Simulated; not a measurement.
# BaFeO3 (Pm-3m): reference runs

How does BaFeO3 come out in PBEsol? The cell is run as given and disturbed.

Everything below comes from runs of the program. Logs are shortened: lines on timing, memory, paths and dates and some standing lists are left out, and cuts for length are marked.

### 1 The structure

It takes space group Pm-3m (No. 221, cubic). The conventional cell has a = 4.020 Å, b = 4.020 Å, c = 4.020 Å, α = 90.00°, β = 90.00°, γ = 90.00°. Ba (site symmetry m-3m) has 12 O at 2.84 Å as nearest neighbours. Fe (site symmetry m-3m) is surrounded by 6 O at 2.01 Å. O (site symmetry 4/mmm) is surrounded by 2 Fe at 2.01 Å.

### 2 Single point, PBEsol, collinear spin, ferromagnetic start

The input, input.yaml:

```yaml
crystal:
  lattice:
    - [4.02, 0.0, 0.0]
    - [0.0, 4.02, 0.0]
    - [0.0, 0.0, 4.02]
  atoms:
    - { symbol: Ba, position: [0.0, 0.0, 0.0] }
    - { symbol: Fe, position: [0.5, 0.5, 0.5], spin: 3.0 }
    - { symbol: O, position: [0.5, 0.0, 0.5] }
    - { symbol: O, position: [0.0, 0.5, 0.5] }
    - { symbol: O, position: [0.5, 0.5, 0.0] }
hamiltonian:
  xc: pbesol
  pseudopotentials: { kind: paw }
magnetization:
  spin_polarized: true
kpoints:
  mp_grid: { grid: [7, 7, 7] }
scf:
  occupations: { method: fermi_dirac, width: 0.05 }
output:
  forces: true
  stress: true
  eigenvalues: true
```

Potentials or basis: built-in PAW.

Run with:

```console
> dft run input.yaml --threads 2 --pin off --max-ram 5632MiB --backend cpu --events-out ev --progress --plain --runs-dir out
```

The program printed:

```text
Warning: RAYON_NUM_THREADS=2 ignored (pool sized by the plan → 2); use --threads N
Engine: dft, aarch64-unknown-linux-gnu
Pseudopotentials: kind: paw
Pseudopotential: Ba, paw, valence charge 10, recommended cutoff 420 eV (normal), Ba.paw
Pseudopotential: Fe, paw, valence charge 16, recommended cutoff 420 eV (normal), Fe.paw
Pseudopotential: O, paw, valence charge 6, recommended cutoff 420 eV (normal), O.paw
Functional definition: PBEsol
  exchange = pbesol_x
  correlation = pbesol_c
Crystal: 5 atoms, lattice volume = 64.965 Å³
Basis set: ecut = 420 eV, 1309 PW (Γ), exchange–correlation on 54×54×54 points (8 copies of the dense FFT grid, shifted against one another)
Bands: 29, of which v1, the nominal top of the filled ones, is band 22 counted from 1 (21 counted from 0)
Symmetry: 48 space group operations
Space group: Pm-3m (ITA 221), of the structure as read, at distance tolerance 4.0e-5 Å
Magnetic group: BNS 221.92 (UNI 1594), of the structure as read, at distance tolerance 4.0e-5 Å
k-points: 20 of 343
Non-local potential: Ba, projectors of the file, l = 0: 3, l = 1: 2, l = 2: 2, l = 3: 2
Non-local potential: Fe, projectors of the file, l = 0: 3, l = 1: 2, l = 2: 3, l = 3: 1
Non-local potential: O, projectors of the file, l = 0: 2, l = 1: 2, l = 2: 1
PAW form: soft (Blöchl's): semilocal exchange-correlation on the pseudo side does not see the compensation charge
PAW frozen core: Ba, regenerated for the run's functional, and the local potential with it (the file was generated under x = pbe(κ = 0.804, μ = 0.2195149727645171), c = pbe(β = 0.06672455060314922))
PAW frozen core: Fe, regenerated for the run's functional, and the local potential with it (the file was generated under x = pbe(κ = 0.804, μ = 0.2195149727645171), c = pbe(β = 0.06672455060314922))
PAW frozen core: O, regenerated for the run's functional, and the local potential with it (the file was generated under x = pbe(κ = 0.804, μ = 0.2195149727645171), c = pbe(β = 0.06672455060314922))
PAW one-centre angular grid: Ba, 194 points (default); XC on 64 Gauss nodes
PAW one-centre angular grid: Fe, 590 points (default); XC on 64 Gauss nodes
PAW one-centre angular grid: O, 110 points (default); XC on 64 Gauss nodes
Initial density: superposition of atomic densities (chi_scale 0.1, normalization cell, long waves kept (reshape's long-wave potential 0.00 eV rms))
Starting moments: Σ|m| = 3 μB on 1 of 5 sites
Initial wavefunctions: pseudopotential atomic-orbital guess
Functional: x = pbesol(κ = 0.804, μ = 0.12345679012345678), c = pbesol(β = 0.046)
SCF iter   1: F=—  HF=-11997.400985 eV  |F-HF|=—  |Δ(HF+E_count)|=         —  Δρ=6.10e-2 (↑5.00e-2 ↓6.10e-2)  dr2=3.98e0  dr2_m=9.27e-1  M=3.796 μB ∫|m|=3.848 μB  β_m=0.30  ethr=3.10e-3  ⟨swp⟩=10.2  Hψ=6384  notcnv=0
Mixer restart at iter 1: flushing history
preconditioner: auto → Kerker (q_TF=auto, 2.557 Å⁻¹)  [metal: Δε(μ)=0.081 eV  Ē_g=11.014 eV  σ=0.050 eV  W_gap=0.34  n_scr=18 (ndim 8)  ℏωp=26.9 eV  f_vac=0.000  D(μ)=1.16/eV (n_scr^D=6)]
spin=Collinear: Kerker preconditioning applied to the charge; magnetization (m = ρ↑ − ρ↓) channel mixes plain (no charge-response kernel on spin).
SCF iter   2: F=—  HF=-11996.765020 eV  |F-HF|=—  |Δ(HF+E_count)|=   6.36e-1  Δρ=4.31e-2 (↑3.24e-2 ↓4.31e-2)  dr2=1.80e0  dr2_m=5.59e-1  M=3.844 μB ∫|m|=3.901 μB  β_m=0.60  ethr=3.10e-3  ⟨swp⟩=2.9  Hψ=2200  notcnv=0  defer=30
preconditioner: auto → Resta (q_TF=auto, 2.557 Å⁻¹)  ε∞=6.0  [insulator: Δε(μ)=0.176 eV  Ē_g=12.319 eV  σ=0.050 eV  W_gap=0.68  n_scr=18 (ndim 8)  ℏωp=27.6 eV  f_vac=0.000  D(μ)=0.48/eV (n_scr^D=0)  ε∞_Penn≈6.0]
spin=Collinear: Resta preconditioning applied to the charge; magnetization (m = ρ↑ − ρ↓) channel mixes plain (no charge-response kernel on spin).
SCF iter   3: F=—  HF=-11996.203716 eV  |F-HF|=—  |Δ(HF+E_count)|=   5.61e-1  Δρ=1.71e-2 (↑1.47e-2 ↓1.71e-2)  dr2=5.42e-1  dr2_m=1.54e-2  M=3.859 μB ∫|m|=3.915 μB  β_m=0.55  ethr=3.10e-3  ⟨swp⟩=4.7  Hψ=2285  notcnv=0  defer=31
SCF iter   4: F=—  HF=-11996.183636 eV  |F-HF|=—  |Δ(HF+E_count)|=   2.01e-2  Δρ=6.42e-3 (↑6.42e-3 ↓3.50e-3)  dr2=7.42e-2  dr2_m=7.07e-3  M=3.870 μB ∫|m|=3.930 μB  β_m=0.60  ethr=1.23e-3  ⟨swp⟩=3.2  Hψ=2578  notcnv=0  defer=22
SCF iter   5: F=—  HF=-11996.167297 eV  |F-HF|=—  |Δ(HF+E_count)|=         —  Δρ=6.71e-3 (↑2.67e-3 ↓6.71e-3)  dr2=2.88e-2  dr2_m=8.94e-3  M=3.868 μB ∫|m|=3.920 μB  β_m=0.60  ethr=1.69e-4  ⟨swp⟩=3.4  Hψ=2363  notcnv=0  defer=22
Mixer restart at iter 5: flushing history
SCF iter   6: F=—  HF=-11996.172630 eV  |F-HF|=—  |Δ(HF+E_count)|=   5.33e-3  Δρ=3.39e-3 (↑3.39e-3 ↓2.44e-3)  dr2=5.27e-3  dr2_m=3.96e-3  M=3.865 μB ∫|m|=3.916 μB  β_m=0.76  ethr=6.55e-5  ⟨swp⟩=2.2  Hψ=2278  notcnv=0  defer=22
SCF iter   7: F=—  HF=-11996.172281 eV  |F-HF|=—  |Δ(HF+E_count)|=   3.49e-4  Δρ=3.04e-3 (↑9.06e-4 ↓3.04e-3)  dr2=7.71e-3  dr2_m=1.05e-3  M=3.864 μB ∫|m|=3.912 μB  β_m=0.80  ethr=1.20e-5  ⟨swp⟩=2.0  Hψ=2372  notcnv=0  defer=22
SCF iter   8: F=—  HF=-11996.171864 eV  |F-HF|=—  |Δ(HF+E_count)|=   4.17e-4  Δρ=5.76e-4 (↑2.77e-4 ↓5.76e-4)  dr2=2.86e-4  dr2_m=2.20e-5  M=3.862 μB ∫|m|=3.911 μB  β_m=0.86  ethr=1.20e-5  ⟨swp⟩=2.0  Hψ=2191  notcnv=0  defer=22
SCF iter   9: F=—  HF=-11996.172046 eV  |F-HF|=—  |Δ(HF+E_count)|=   1.82e-4  Δρ=3.02e-4 (↑1.42e-4 ↓3.02e-4)  dr2=9.70e-5  dr2_m=4.96e-6  M=3.863 μB ∫|m|=3.911 μB  β_m=0.93  ethr=6.50e-7  ⟨swp⟩=2.1  Hψ=2080  notcnv=0  defer=22
SCF iter  10: F=—  HF=-11996.172321 eV  |F-HF|=—  |Δ(HF+E_count)|=   2.75e-4  Δρ=5.98e-5 (↑5.30e-5 ↓5.98e-5)  dr2=5.78e-6  dr2_m=1.55e-7  M=3.863 μB ∫|m|=3.912 μB  β_m=0.88  ethr=2.20e-7  ⟨swp⟩=2.2  Hψ=1737  notcnv=0  defer=22
SCF iter  11: F=—  HF=-11996.172321 eV  |F-HF|=—  |Δ(HF+E_count)|=   8.12e-7  Δρ=1.12e-5 (↑6.76e-6 ↓1.12e-5)  dr2=2.02e-7  dr2_m=5.40e-9  M=3.863 μB ∫|m|=3.912 μB  β_m=0.94  ethr=1.31e-8  ⟨swp⟩=2.0  Hψ=1949  notcnv=0  defer=22
SCF iter  12: F=—  HF=-11996.172321 eV  |F-HF|=—  |Δ(HF+E_count)|=   2.64e-8  Δρ=3.57e-6 (↑2.62e-6 ↓3.57e-6)  dr2=2.36e-8  dr2_m=2.44e-10  M=3.863 μB ∫|m|=3.912 μB  β_m=0.97  ethr=4.58e-10  ⟨swp⟩=2.0  Hψ=1657  notcnv=0  defer=22
SCF iter  13: F=-11996.172321 eV  HF=-11996.172321 eV  |F-HF|=9.88e-10  |Δ(HF+E_count)|=   1.22e-9  Δρ=1.15e-6 (↑2.85e-7 ↓1.15e-6)  dr2=1.34e-9  dr2_m=1.37e-10  M=3.863 μB ∫|m|=3.912 μB  ethr=5.36e-11  ⟨swp⟩=8.7  Hψ=4934  notcnv=0
SCF 1 converged in 13 iterations: F = -11996.172321 eV  dr2 = 1.34e-9
SCF converged after 13 iterations
Magnetization: 3.8627 μB (23.9313 up, 20.0687 down)
Absolute magnetization: 3.9153 μB (∫|ρ↑−ρ↓|, with the PAW one-centre terms)
Spin contamination: 0.0721 ħ² per cell (⟨S²⟩ above its minimum at these occupations)
Per-site moments (μB) at R_I (Å): [(0.013394194750554384, 1.1725598199025924), (2.9879095579001134, 0.8291249999999999), (0.18249822883347802, 0.8291249999999999), (0.1824982288334781, 0.8291249999999999), (0.1824982288334783, 0.8291249999999999)]
Free energy (F): -11996.172321 eV
Harris-Foulkes:  -11996.172321 eV  (|F-HF|=9.88e-10)
Internal energy: -11996.168432 eV  (E = F + TS)
E sigma→0 (E₀):  -11996.170377 eV
Entropy (-TS):   -0.003890 eV (-0.778 meV/atom)
Fermi energy:    9.988506 eV
--- Per-component energies (eV) ---
  E_band       = -332.498576
  E_kinetic    = 1026.887317
  E_local      = -4217.999815  (includes V_loc(G=0)·N_el)
  E_nonlocal   = 423.407909
  E_hartree    = 1716.182969
  E_xc         = -500.169358
  E_vxc        = -564.374191  (∫ρ·V_xc dr)
  E_paw        = -6927.548589  (= ΣΔE_a)
  E_vpaw       = -432.795126  (= ΣTr[D̂ρ^β])
  E_aug_tail   = 0.007652  (compensation charges beyond the density's cutoff)
  E_ewald      = -3517.373015
  E_core_change = 0.436499  (= ΣΔE_core)
  E_smearing   = -0.003890  (= −TS)
  E_closure    = -0.000000  (closes the sum)
  Σ components = -11996.172321   (vs F -11996.172321, Δ=0.00e0)
--- Forces (eV/Å), atoms counted from 1 ---
  atom   1  Ba    -0.00000000    -0.00000000    -0.00000000
  atom   2  Fe     0.00000000    -0.00000000    -0.00000000
  atom   3  O      0.00000000    -0.00000000     0.00000000
  atom   4  O      0.00000000    -0.00000000    -0.00000000
  atom   5  O      0.00000000    -0.00000000    -0.00000000
  max |Σ_I F_I| component: 2.83e-28 eV/Å
--- Stress (GPa, compression-positive) ---
      -12.297296       0.000000       0.000000
        0.000000     -12.297296       0.000000
        0.000000       0.000000     -12.297296
  P = ⅓ Tr σ = -12.2973 GPa (-122.973 kbar)
--- Band table (eV; the first three rows and the last of 40) ---
  k-point 0 ↑: bands = ["-79.9009", "-46.0007", "-46.0007", "-46.0007", "-14.9180", "-7.6410", "-6.6346", "-6.6346", "-0.1228", "-0.1228", "-0.1228", "6.3262", "6.3262", "6.3262", "6.4476", "6.4476", "6.4476", "7.5137", "7.5137", "8.3028", "8.3028", "8.3028", "9.2076", "9.2076", "9.2076", "14.7676", "14.7676", "15.9706", "17.7842"]
  k-point 1 ↑: bands = ["-79.9009", "-46.0009", "-46.0007", "-46.0007", "-14.8967", "-7.6435", "-6.6759", "-6.6289", "-0.0861", "-0.0861", "-0.0446", "5.6546", "6.2337", "6.2337", "6.3823", "6.3823", "6.4506", "7.5139", "7.8376", "8.1551", "8.3663", "8.3663", "9.1760", "9.1760", "9.2431", "15.1034", "15.1407", "16.4457", "17.8274"]
  k-point 2 ↑: bands = ["-79.9009", "-46.0012", "-46.0007", "-46.0007", "-14.8480", "-7.6767", "-6.7334", "-6.6160", "-0.0006", "-0.0006", "0.1269", "4.7556", "6.0681", "6.0681", "6.1973", "6.1973", "6.4576", "7.5146", "7.7393", "7.8554", "8.4729", "8.4729", "9.1498", "9.1498", "9.5843", "15.8796", "16.0737", "17.6833", "17.9337"]
  k-point 19 ↓: bands = ["-76.1682", "-42.3579", "-42.3579", "-42.3579", "-14.6511", "-6.5767", "-6.4791", "-6.4791", "-0.6820", "-0.6820", "-0.5795", "4.0720", "5.6997", "5.6997", "7.1326", "7.2937", "7.2937", "9.6295", "9.6295", "9.7128", "11.4121", "11.4288", "11.4288", "13.7158", "13.7158", "16.6037", "16.6449", "16.6449", "19.6096"]
```

Run time: 5.8 s. Hardware: 2 threads of Arm Neoverse V1, shared host; peak memory 0.39 GiB.

What came out:

- Free energy: -11996.1723 eV
- Pressure: -12.3 GPa
- Band gap on the k mesh: none (metal or under the smearing width)
- Net moment: 3.86 μB per cell
- Absolute moment: 3.92 μB per cell
- Site moments: Ba +0.01; Fe +2.99; O +0.18 μB

Caveat: the pressure holds a Pulay correction of +0.6 GPa for the finite cutoff; a cell with one magnetic atom can't hold antiferromagnetic order, which such compounds often take; semilocal functionals often make such compounds metallic where correlation or magnetic order opens a gap, which also shifts bond lengths; the PAW data sets come from PBE, with cores solved anew for the run's functional, which leaves a small shift of forces and pressure.

### 3 Single point, PBEsol, collinear spin, ferromagnetic start (atoms moved at random, drawn with an rms of 0.05 Å)

The input, input.yaml:

```yaml
crystal:
  lattice:
    - [4.02, 0.0, 0.0]
    - [0.0, 4.02, 0.0]
    - [0.0, 0.0, 4.02]
  atoms:
    - { symbol: Ba, position: [-0.00187, 0.016163, -0.009252] }
    - { symbol: Fe, position: [0.500516, 0.503051, 0.508185], spin: 3.0 }
    - { symbol: O, position: [0.515522, -0.006219, 0.515461] }
    - { symbol: O, position: [-0.000977, 0.494128, 0.500124] }
    - { symbol: O, position: [0.505059, 0.5119, -0.013259] }
hamiltonian:
  xc: pbesol
  pseudopotentials: { kind: paw }
magnetization:
  spin_polarized: true
kpoints:
  mp_grid: { grid: [7, 7, 7] }
scf:
  occupations: { method: fermi_dirac, width: 0.05 }
output:
  forces: true
  stress: true
  eigenvalues: true
```

Potentials or basis: built-in PAW.

Run with:

```console
> dft run input.yaml --threads 2 --pin off --max-ram 5632MiB --backend cpu --events-out ev --progress --plain --runs-dir out
```

Run time: 71 s. Hardware: 2 threads of Arm Neoverse V1, shared host; peak memory 0.8 GiB.

The run converged. Its results:

| Property | Result |
| --- | --- |
| Free energy | -11996.1272 eV |
| Pressure | -11.5 GPa |
| Largest force | 0.582 eV/Å |
| Band gap on the k mesh | none (metal or under the smearing width) |
| Net moment | 3.86 μB per cell |
| Absolute moment | 3.91 μB per cell |
| Site moments | Ba +0.01; Fe +2.93; O +0.18, +0.19 μB |

Forces in eV/Å, atoms in the order of the input:
```
Ba   0.101 -0.281  0.233
Fe   0.142  0.290  0.247
O   -0.341  0.141 -0.450
O    0.237  0.094 -0.158
O   -0.139 -0.244  0.128
```

Stress tensor (GPa, compression positive):
```
-11.92  -0.06   0.07
 -0.06 -11.65  -0.39
  0.07  -0.39 -10.96
```

Levels at points of the mesh, in eV from the Fermi level:
Spin up:
| k point | band 21 | band 22 | band 23 | band 24 | band 25 | band 26 | band 27 | band 28 |
| --- | --- | --- | --- | --- | --- | --- | --- | --- |
| (0.00, 0.00, 0.00) | -1.71 | -1.69 | -0.81 | -0.80 | -0.77 | 4.76 | 4.80 | 5.91 |
Spin down:
| k point | band 17 | band 18 | band 19 | band 20 | band 21 | band 22 | band 23 | band 24 |
| --- | --- | --- | --- | --- | --- | --- | --- | --- |
| (0.00, 0.00, 0.00) | -1.33 | -0.74 | -0.59 | -0.53 | -0.26 | -0.19 | -0.04 | 0.59 |

Caveat: the pressure holds a Pulay correction of +0.6 GPa for the finite cutoff; a cell with one magnetic atom can't hold antiferromagnetic order, which such compounds often take; semilocal functionals often make such compounds metallic where correlation or magnetic order opens a gap, which also shifts bond lengths; the PAW data sets come from PBE, with cores solved anew for the run's functional, which leaves a small shift of forces and pressure.
